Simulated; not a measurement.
LaN: the effect of functional

Crystal: LaN.

```
La N
1.0
     4.42856    0.00000    0.00000
     0.00000    4.42856    0.00000
     0.00000    0.00000    3.73090
La N
2 2
Direct
  0.00000 0.50000 0.73851
  0.50000 0.00000 0.26149
  0.00000 0.00000 0.00000
  0.50000 0.50000 0.00000
```

The cell comes from a database or a generator and needn't be the stable form of this composition.

The cell isn't the ideal one: volume scaled by 0.98.

Alike in all runs:

```yaml
Program: an electronic-structure code
Task: single point
Potentials_or_basis: built-in PAW
k_mesh: 6 × 6 × 7
Occupations: fermi-dirac, width 0.05 eV
Spin: no spin polarisation
```

```csv
functional,cutoff,gap on the mesh (eV),pressure (GPa),largest force (eV/Å)
r2SCAN,500 eV (not typed: the program's choice for these potentials),2.01,1.4,0.27
LDA,420 eV (not typed: the program's choice for these potentials),1.62,-4.6,0.01
PBEsol,420 eV (not typed: the program's choice for these potentials),?,?,?
```

What does the run with functional PBEsol give?

gap on the mesh 1.62 eV; pressure -2.0 GPa; largest force 0.09 eV/Å.

Caveats: odd divisions of the mesh miss points on the zone boundary, where band edges often lie, so the gap on the mesh can be too wide; spin-orbit coupling is left out, which moves the levels of the heavy elements; the PAW data sets come from PBE, with cores solved anew for the run's functional, which leaves a small shift of forces and pressure; the magnetic or orbital state may not be the lowest (some runs).

A k mesh can miss the band edges.

Wall time of the runs with 4 atoms in the input: PBEsol single point, 4.2 s; LDA single point, 5 s; r2SCAN single point, 12 s. They ran on one thread of Intel Xeon at 2.3 GHz. Launch command: `dft run input.yaml --threads 1 --pin off --max-ram 3584MiB --backend cpu --events-out ev --progress --plain --runs-dir out`. Each time covers all that its run computed. The hosts were shared, and the program was a development build.
